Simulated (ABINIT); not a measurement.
# NbRu (P4/mmm) in ABINIT: convergence with pawecutdg

Aim: find how far pawecutdg must go before the results for NbRu settle, at PBE. This setting moves, with any that are tied to it; all else stays.

Program: ABINIT 10.8.3 (patched build). These are calculated values, not measurements. Logs are shortened: lines on timing, memory, paths and dates and some standing lists are left out, and cuts for length are marked. The log counts tension as positive stress, the text compression.

## Step 1: The structure

The structure is tetragonal, space group P4/mmm (No. 123). Conventional cell: a = 3.000 Å, b = 3.000 Å, c = 3.380 Å, α = 90.00°, β = 90.00°, γ = 90.00°. Around Ru (site symmetry 4/mmm) lie 8 Nb at 2.71 Å and 4 Ru at 3.00 Å. Around Nb (site symmetry 4/mmm) lie 8 Ru at 2.71 Å and 4 Nb at 3.00 Å.

## Step 2: With pawecutdg 16 Ha

run.abi

```
# Pseudopotentials
pp_dirpath "./"
pseudos "Ru.GGA_PBE-JTH.xml, Nb.GGA_PBE-JTH.xml"

# Structure
acell 3.0 3.0 3.38 Angstrom
rprim
     1.0000000000     0.0000000000     0.0000000000
     0.0000000000     1.0000000000     0.0000000000
     0.0000000000     0.0000000000     1.0000000000
ntypat 2
znucl 44 41
natom 2
typat 1 2
xred
     0.5000000000     0.5000000000     0.5000000000
     0.0000000000     0.0000000000     0.0000000000

# Plane-wave basis
ecut 16.0
pawecutdg 16.0
pawxcdev 0

# k points
kptopt 1
ngkpt 9 9 8
nshiftk 1
shiftk 0.0 0.0 0.0

# Exchange and correlation
ixc 11

# Bands and occupations
nband 19
occopt 7
tsmear 0.05 eV

# SCF cycle
nstep 100
tolvrs 1.0e-9

# Output
iomode 3
prtwf 0
prtden 0
prteig 0
prtebands 0
```

Potentials or basis: JTH PAW PBE v2.0.

Launch:

```
$ abinit run.abi > log 2>&1
```

run.abo:

```text
.Version 10.8.3 of ABINIT
 Symmetries : space group P4/m m m (#123); Bravais tP (primitive tetrag.)
================================================================================
 Values of the parameters that define the memory need of the present run
     intxc =       0    ionmov =       0      iscf =      17    lmnmax =      18
     lnmax =       6     mgfft =      24  mpssoang =       3    mqgrid =    3001
     natom =       2  nloc_mem =       2    nspden =       1   nspinor =       1
    nsppol =       1      nsym =      16    n1xccc =       1    ntypat =       2
    occopt =       7   xclevel =       2
       mpw =         637          nfft =       13824          nkpt =          75
 PAW method is used; the additional fine FFT grid is defined by:
   mgfftf=        24    nfftf =     13824
================================================================================
================================================================================

--------------------------------------------------------------------------------
------------- Echo of variables that govern the present computation ------------
--------------------------------------------------------------------------------
 -outvars: echo values of preprocessed input variables --------
            acell      5.6691783777E+00  5.6691783777E+00  6.3872743056E+00 Bohr
              amu      1.01070000E+02  9.29063800E+01
             ecut      1.60000000E+01 Hartree
                       outvar_i_n : Printing only first  50 k-points.
              ixc          11
                       outvar_i_n : Printing only first  50 k-points.
         kptrlatt        9    0    0      0    9    0      0    0    8
          kptrlen      5.10226054E+01
            natom           2
            nband          19
            ngfft          24      24      24
          ngfftdg          24      24      24
             nkpt          75
            nstep         100
             nsym          16
           ntypat           2
                       prtocc : prtvol=0, do not print more k-points.
           occopt           7
        pawecutdg      1.60000000E+01 Hartree
         pawxcdev           0
           prtden           0
        prtebands           0
           prteig           0
            prtwf           0
          spgroup         123
           tolvrs      1.00000000E-09
           tsmear      1.83746611E-03 Hartree
            typat      1  2
           useylm           1
                       outvars : Printing only first  50 k-points.
           xangst      1.5000000000E+00  1.5000000000E+00  1.6900000000E+00
                       0.0000000000E+00  0.0000000000E+00  0.0000000000E+00
            xcart      2.8345891889E+00  2.8345891889E+00  3.1936371528E+00
                       0.0000000000E+00  0.0000000000E+00  0.0000000000E+00
             xred      5.0000000000E-01  5.0000000000E-01  5.0000000000E-01
                       0.0000000000E+00  0.0000000000E+00  0.0000000000E+00
            znucl       44.00000   41.00000

================================================================================

 chkinp: Checking input parameters for consistency.

[... 121 lines left out ...]
       0.500000000000      0.500000000000      0.500000000000
       0.000000000000      0.000000000000      0.000000000000
 rms dE/dt=  0.0000E+00; max dE/dt=  0.0000E+00; dE/dt below (all hartree)
    1       0.000000000000      0.000000000000      0.000000000000
    2       0.000000000000      0.000000000000      0.000000000000

 cartesian coordinates (angstrom) at end:
    1      1.50000000000000     1.50000000000000     1.69000000000000
    2      0.00000000000000     0.00000000000000     0.00000000000000

 cartesian forces (hartree/bohr) at end:
    1     -0.00000000000000    -0.00000000000000    -0.00000000000000
    2     -0.00000000000000    -0.00000000000000    -0.00000000000000
 frms,max,avg= 0.0000000E+00 0.0000000E+00   0.000E+00  0.000E+00  0.000E+00 h/b

 cartesian forces (eV/Angstrom) at end:
    1     -0.00000000000000    -0.00000000000000    -0.00000000000000
    2     -0.00000000000000    -0.00000000000000    -0.00000000000000
 frms,max,avg= 0.0000000E+00 0.0000000E+00   0.000E+00  0.000E+00  0.000E+00 e/A
 length scales=  5.669178377723  5.669178377723  6.387274305568 bohr
              =  3.000000000000  3.000000000000  3.380000000000 angstroms
 Fermi (or HOMO) energy (hartree) =   0.56519   Average Vxc (hartree)=  -0.47781
 Eigenvalues (hartree) for nkpt=  75  k points:
 kpt#   1, nband= 19, wtk=  0.00154, kpt=  0.0000  0.0000  0.0000 (reduced coord)
  -2.11332   -1.46694   -1.01290   -1.00841   -1.00841   -0.58357   -0.57646   -0.57646
   0.28972    0.34665    0.35673    0.47761    0.47761    0.51526    0.57417    0.62804
   0.70569    0.71276    0.71276
      occupation numbers for kpt#   1
   2.00000    2.00000    2.00000    2.00000    2.00000    2.00000    2.00000    2.00000
   2.00000    2.00000    2.00000    2.00000    2.00000    2.00000    0.00000    0.00000
   0.00000    0.00000    0.00000
 prteigrs : prtvol=0 or 1, do not print more k-points.

--- !EnergyTerms
iteration_state     : {dtset: 1, }
comment             : Components of total free energy in Hartree
kinetic             :  2.48440419871814E+01
hartree             :  2.35228015596894E+01
xc                  : -1.05631035100276E+01
Ewald energy        : -1.30456459838525E+02
psp_core            :  6.75522096278195E+00
local_psp           : -8.83544676881471E+01
PAW spherical_terms :  2.10171595220821E+01
internal            : -1.53234807004964E+02
'-kT*entropy'       : -2.09671226436557E-04
total_energy        : -1.53235016676191E+02
total_energy_eV     : -4.16973722518517E+03
...

--- !EnergyTermsDC
iteration_state     : {dtset: 1, }
comment             : '"Double-counting" decomposition of free energy'
band_energy         : -1.09077009772983E+01
Ewald energy        : -1.30456459838525E+02
psp_core            :  6.75522096278195E+00
xc_dc               : -2.11421883536079E+01
PAW spherical_terms :  2.51632054000263E+00
internal            : -1.53234807666646E+02
'-kT*entropy'       : -2.09671226436557E-04
total_energy_dc     : -1.53235017337873E+02
total_energy_dc_eV  : -4.16973724319045E+03
...

--- !EnergyTermsWithPAWCore
iteration_state     : {dtset: 1, }
comment             : 'Components of total free energy, including PAW core contributions'
Total energy        : -8.35108725414675E+03
Total energy DC     : -8.35108725480843E+03
Total energy (eV)   : -2.27244660846476E+05
Total energy DC (eV): -2.27244660864481E+05
...

 Cartesian components of stress tensor (hartree/bohr^3)
  sigma(1 1)= -4.41969190E-04  sigma(3 2)=  0.00000000E+00
  sigma(2 2)= -4.41969190E-04  sigma(3 1)=  0.00000000E+00
  sigma(3 3)= -3.64106119E-04  sigma(2 1)=  0.00000000E+00

-Cartesian components of stress tensor (GPa)         [Pressure=  1.2240E+01 GPa]
- sigma(1 1)= -1.30031825E+01  sigma(3 2)=  0.00000000E+00
- sigma(2 2)= -1.30031825E+01  sigma(3 1)=  0.00000000E+00
- sigma(3 3)= -1.07123719E+01  sigma(2 1)=  0.00000000E+00

== END DATASET(S) ==============================================================
================================================================================

 -outvars: echo values of variables after computation  --------
            acell      5.6691783777E+00  5.6691783777E+00  6.3872743056E+00 Bohr
           etotal     -1.5323501734E+02
            fcart     -0.0000000000E+00 -0.0000000000E+00 -0.0000000000E+00
                      -0.0000000000E+00 -0.0000000000E+00 -0.0000000000E+00
           strten     -4.4196918988E-04 -4.4196918988E-04 -3.6410611914E-04
                       0.0000000000E+00  0.0000000000E+00  0.0000000000E+00
           xangst      1.5000000000E+00  1.5000000000E+00  1.6900000000E+00
                       0.0000000000E+00  0.0000000000E+00  0.0000000000E+00
             xred      5.0000000000E-01  5.0000000000E-01  5.0000000000E-01
                       0.0000000000E+00  0.0000000000E+00  0.0000000000E+00
 Calculation completed.
```

Run time: 28 s. Hardware: 1 thread of Arm Neoverse V2, shared host; peak memory 0.11 GiB.

Results:

* Free energy: -4169.7372 eV
* Pressure: 12.2 GPa
* Band gap on the k mesh: none (metal or under the smearing width)
* Valence electrons inside the program's atomic spheres: Ru 13.83; Nb 10.19

## Step 3: With pawecutdg 19.2

Changes to run.abi since step 2:

```diff
@@ -20,3 +20,3 @@
 ecut 16.0
-pawecutdg 16.0
+pawecutdg 19.2
 pawxcdev 0
```

Potentials or basis: JTH PAW PBE v2.0.

Launch:

```
$ abinit run.abi > log 2>&1
```

Wall time 27 s (1 thread of Arm Neoverse V2, shared host); peak memory 0.1 GiB.

The run converged. Its results:

| Quantity | Value |
| --- | --- |
| Free energy | -4169.7360 eV |
| Pressure | 12.3 GPa |
| Band gap on the k mesh | none (metal or under the smearing width) |
| Valence electrons inside the program's atomic spheres | Ru 13.81; Nb 10.13 |

## Step 4: With pawecutdg 24

Changes to run.abi since step 3:

```diff
@@ -20,3 +20,3 @@
 ecut 16.0
-pawecutdg 19.2
+pawecutdg 24.0
 pawxcdev 0
```

Launch:

```
$ abinit run.abi > log 2>&1
```

It took 28 s on 1 thread of Arm Neoverse V2, shared host; peak memory 0.11 GiB.

It converged, with:

* Free energy: -4169.7350 eV
* Pressure: 12.4 GPa
* Band gap on the k mesh: none (metal or under the smearing width)
* Valence electrons inside the program's atomic spheres: Ru 13.78; Nb 10.18

## Step 5: With pawecutdg 28.8

Changes to run.abi since step 4:

```diff
@@ -20,3 +20,3 @@
 ecut 16.0
-pawecutdg 24.0
+pawecutdg 28.8
 pawxcdev 0
```

Launch:

```
$ abinit run.abi > log 2>&1
```

Wall time 28 s (1 thread of Arm Neoverse V2, shared host); peak memory 0.11 GiB.

The run converged. Its results:

| Property | Result |
| --- | --- |
| Free energy | -4169.7353 eV |
| Pressure | 12.4 GPa |
| Band gap on the k mesh | none (metal or under the smearing width) |
| Valence electrons inside the program's atomic spheres | Ru 13.79; Nb 10.17 |

## Step 6: With pawecutdg 35.2

Changes to run.abi since step 5:

```diff
@@ -20,3 +20,3 @@
 ecut 16.0
-pawecutdg 28.8
+pawecutdg 35.2
 pawxcdev 0
```

Potentials or basis: JTH PAW PBE v2.0.

Launch:

```
$ abinit run.abi > log 2>&1
```

Run time: 28 s. Hardware: 1 thread of Arm Neoverse V2, shared host; peak memory 0.11 GiB.

It converged, with:

| Property | Result |
| --- | --- |
| Free energy | -4169.7354 eV |
| Pressure | 12.3 GPa |
| Band gap on the k mesh | none (metal or under the smearing width) |
| Valence electrons inside the program's atomic spheres | Ru 13.82; Nb 10.17 |

## Step 7: With pawecutdg 43.2

Changes to run.abi since step 6:

```diff
@@ -20,3 +20,3 @@
 ecut 16.0
-pawecutdg 35.2
+pawecutdg 43.2
 pawxcdev 0
```

Launch:

```
$ abinit run.abi > log 2>&1
```

It took 29 s on 1 thread of Arm Neoverse V2, shared host; peak memory 0.12 GiB.

The run converged. Its results:

- Free energy: -4169.7352 eV
- Pressure: 12.4 GPa
- Band gap on the k mesh: none (metal or under the smearing width)
- Valence electrons inside the program's atomic spheres: Ru 13.79; Nb 10.17

## Step 8: With pawecutdg 52.8

Changes to run.abi since step 7:

```diff
@@ -20,3 +20,3 @@
 ecut 16.0
-pawecutdg 43.2
+pawecutdg 52.8
 pawxcdev 0
```

Launch:

```
$ abinit run.abi > log 2>&1
```

Wall time 31 s (1 thread of Arm Neoverse V2, shared host); peak memory 0.12 GiB.

Results (log left out):

```
Free energy                                           : -4169.7353 eV
Pressure                                              : 12.3 GPa
Band gap on the k mesh                                : none (metal or under the smearing width)
Valence electrons inside the program's atomic spheres : Ru 13.80; Nb 10.17
```

## Step 9: Summary

| pawecutdg | energy less the tightest run, at zero smearing (meV/atom) | pressure (GPa) | SCF cycles | CPU time (s) | peak memory (GiB) |
| --- | --- | --- | --- | --- | --- |
| 16 Ha | -0.99 | 12.24 | 12 | 28 | 0.11 |
| 19.2 | -0.38 | 12.34 | 12 | 27 | 0.1 |
| 24 | 0.13 | 12.35 | 12 | 28 | 0.11 |
| 28.8 | 0.00 | 12.40 | 12 | 28 | 0.11 |
| 35.2 | -0.05 | 12.34 | 12 | 28 | 0.11 |
| 43.2 | 0.06 | 12.38 | 12 | 29 | 0.12 |
| 52.8 | 0.00 | 12.33 | 13 | 31 | 0.12 |

Against the tightest run, the energy stays within 1 meV/atom from 16 Ha on; the pressure stays within 0.1 GPa from 16 Ha on. The tightest run that finished is the yardstick and may itself not be fully converged.
